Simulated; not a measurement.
This input for BaCeO3 was spoiled on purpose:

```yaml
crystal:
  lattice:
    - [3.149061992394, 1.818111789003, 5.0796474192]
    - [-3.149061992394, 1.818111789003, 5.0796474192]
    - [0.0, -3.636223578007, 5.0796474192]
  atoms:
    - { symbol: Ba, position: [0.75, 0.75, 0.75] }
    - { symbol: Ba, position: [0.25, 0.25, 0.25] }
    - { symbol: Ce, position: [0.0, 0.0, 0.0] }
    - { symbol: Ce, position: [0.5, 0.5, 0.5] }
    - { symbol: O, position: [0.3224448451, 0.1775551549, 0.75] }
    - { symbol: O, position: [0.1775551549, 0.75, 0.3224448451] }
    - { symbol: O, position: [0.75, 0.3224448451, 0.1775551549] }
    - { symbol: O, position: [0.6775551549, 0.8224448451, 0.25] }
    - { symbol: O, position: [0.8224448451, 0.25, 0.6775551549] }
    - { symbol: O, position: [0.25, 0.6775551549, 0.8224448451] }
basis:
  ecutwfc: "120 eV"
  ecutrho_ratio: 4
kpoints:
  mp_grid: { grid: [6, 6, 6] }
hamiltonian:
  xc: pbe
scf:
  occupations: { method: gaussian, width: 0.05 }
  max_iter: 50
output:
  forces: true
  stress: true
```

Launched as:
```sh
dft run input.yaml --threads 4 --pin off --max-ram 8192MiB --backend cpu --events-out ev --progress --plain --runs-dir out
```

What the program printed:

```
Warning: basis.ecutwfc = 120 eV is below the records' recommended 420 eV, and the density's cutoff is lower with it unless basis.ecutrho_ratio is high enough to keep the records' density cutoff: compare with a run at a higher cutoff
Warning: basis.ecutrho_ratio = 4 (ecutrho = 480 eV) is below the records' recommended 1680 eV
```

```
SCF iter   1: F=—  HF=-28276.889038 eV  |F-HF|=—  |Δ(HF+E_count)|=         —  Δρ=3.95e-1  dr2=2.02e2
SCF iter   2: F=—  HF=-28228.246305 eV  |F-HF|=—  |Δ(HF+E_count)|=    4.86e1  Δρ=2.37e-1  dr2=6.23e1
SCF iter   3: F=—  HF=-28202.085248 eV  |F-HF|=—  |Δ(HF+E_count)|=    2.62e1  Δρ=2.23e-2  dr2=1.26e0
SCF iter   4: F=—  HF=-28201.757154 eV  |F-HF|=—  |Δ(HF+E_count)|=   3.28e-1  Δρ=9.08e-3  dr2=2.61e-1
SCF iter   5: F=—  HF=-28201.671075 eV  |F-HF|=—  |Δ(HF+E_count)|=   8.61e-2  Δρ=1.20e-3  dr2=3.63e-3
SCF iter   6: F=—  HF=-28201.671413 eV  |F-HF|=—  |Δ(HF+E_count)|=   3.38e-4  Δρ=3.36e-4  dr2=3.96e-4
SCF iter   7: F=—  HF=-28201.671381 eV  |F-HF|=—  |Δ(HF+E_count)|=   3.22e-5  Δρ=9.72e-5  dr2=3.44e-5
SCF iter   8: F=—  HF=-28201.671443 eV  |F-HF|=—  |Δ(HF+E_count)|=   6.26e-5  Δρ=3.26e-5  dr2=1.72e-6
SCF iter   9: F=—  HF=-28201.671443 eV  |F-HF|=—  |Δ(HF+E_count)|=   1.09e-7  Δρ=1.18e-5  dr2=3.05e-7
SCF iter  10: F=-28201.671443 eV  HF=-28201.671443 eV  |F-HF|=3.64e-11  |Δ(HF+E_count)|=   4.55e-8  Δρ=1.67e-6  dr2=2.39e-9
```

```
SCF 1 converged in 10 iterations: F = -28201.671443 eV  dr2 = 2.39e-9
SCF converged after 10 iterations
Free energy (F): -28201.671443 eV
E sigma→0 (E₀):  -28201.671443 eV
Fermi energy:    12.293594 eV
--- Forces (eV/Å), atoms counted from 1 ---
  atom   1  Ba     0.00000000     0.00000000     0.00000000
  atom   2  Ba     0.00000000     0.00000000     0.00000000
  atom   3  Ce     0.00000000     0.00000000     0.00000000
  atom   4  Ce     0.00000000     0.00000000     0.00000000
  atom   5  O      2.20694861     0.00000000     0.00000000
  atom   6  O     -1.10347430    -1.91127356     0.00000000
  atom   7  O     -1.10347430     1.91127356     0.00000000
  atom   8  O     -2.20694861     0.00000000     0.00000000
  atom   9  O      1.10347430     1.91127356     0.00000000
  atom  10  O      1.10347430    -1.91127356     0.00000000
--- Stress (GPa, compression-positive) ---
       39.622587       0.000000       0.000000
        0.000000      39.622587       0.000000
        0.000000       0.000000      27.699749
  P = ⅓ Tr σ = 35.6483 GPa (356.483 kbar)
```

Question: What is wrong with it?

Answer: A cutoff far too low. Against the sound input: basis.ecutwfc: 420 → "120 eV" (the cap on iterations is only a precaution).

The run converged all the same; its pressure of 36 GPa shows the fault against the sound run's. Its energy lies 27002 meV/atom from the sound one. Run time: 1.6 s on 4 threads of Intel(R) Xeon(R) Platinum 8259CL CPU @ 2.50GHz (Skylake/Cascade Lake) (shared host), peak memory 0.46 GiB. The run before the change (PBE, 420 eV, 6×6×6 mesh) gave:

```tsv
run	P (GPa)	gap on the mesh (eV)	cell moment (μB)	largest force component (eV/Å)
sound	0.0	2.21	–	0.000
spoiled	35.6	0.56	–	2.207
```

The chain of runs began from a cell as deposited in COD, expanded in volume.
